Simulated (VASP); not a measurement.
Write the native input for VASP 6.6.1 that does the following.

```yaml
Task: single point
Functional: r2SCAN
Potentials_or_basis: VASP PAW PBE potentials, release 64 (Cu, Te)
Cutoff: 520 eV
k_mesh: 6 × 5 × 3
Occupations: gaussian, width 0.05 eV
Spin: collinear spin, antiferromagnetic start
Starting_moments: "[0.6, -0.6, 0.0, 0.0] μB"
Hubbard_terms: Cu d U = 7 eV
Further_INCAR_settings: ALGO = Normal; EDIFF = 1e-06; NBANDS = 29
```

The structure of CuTe lies in POSCAR:

```
CuTe
1.0
    3.0999997600      0.0000000000      0.0000000000
    0.0000000000      4.0199996900      0.0000000000
    0.0000000000      0.0000000000      6.8599994700
Cu Te
2 2
Direct
    0.0000000000      0.5000000000      0.4490000000
    0.5000000000      0.0000000000      0.5510000000
    0.0000000000      0.0000000000      0.2230000000
    0.5000000000      0.5000000000      0.7770000000
```

One way to write it, as run:

INCAR

```
SYSTEM = CuTe
PREC = Accurate
ENCUT = 520
EDIFF = 1E-6
ISMEAR = 0
SIGMA = 0.05
LREAL = .False.
LASPH = .True.
NELM = 60
ALGO = Normal
ISIF = 2
LWAVE = .False.
LCHARG = .False.
ISPIN = 2
MAGMOM = 0.6 -0.6 0 0
LORBIT = 11
LMAXMIX = 4
LDAU = .True.
LDAUTYPE = 2
LDAUL = 2 -1
LDAUU = 7 0
LDAUJ = 0 0
LDAUPRINT = 1
METAGGA = R2SCAN
LMIXTAU = .True.
NBANDS = 29
```

KPOINTS

```
Automatic mesh
0
Gamma
  6 5 3
  0 0 0
```

Potentials or basis: VASP PAW PBE potentials, release 64 (Cu, Te).

Run with:

```console
$ cat potpaw_PBE.64/Cu/POTCAR potpaw_PBE.64/Te/POTCAR > POTCAR
$ mpirun -np 1 vasp_std > vasp.out
```

It gave:

| Quantity | Value |
| --- | --- |
| Pressure | 3.5 GPa |
| Largest force | 0.250 eV/Å |
| Band gap on the k mesh | none (metal or under the smearing width) |
| Net moment | 0.00 μB per cell |
| Valence electrons inside the program's atomic spheres | Cu 10.21; Te 3.41 |

Caveat: the PAW data sets were made with another functional, which shifts forces and pressure a little; the U is typed as a test and isn't derived for this compound.

Wall time 3 min on 1 thread of Intel(R) Xeon(R) 6975P-C (Granite Rapids), on a shared host, peak memory 0.29 GiB.
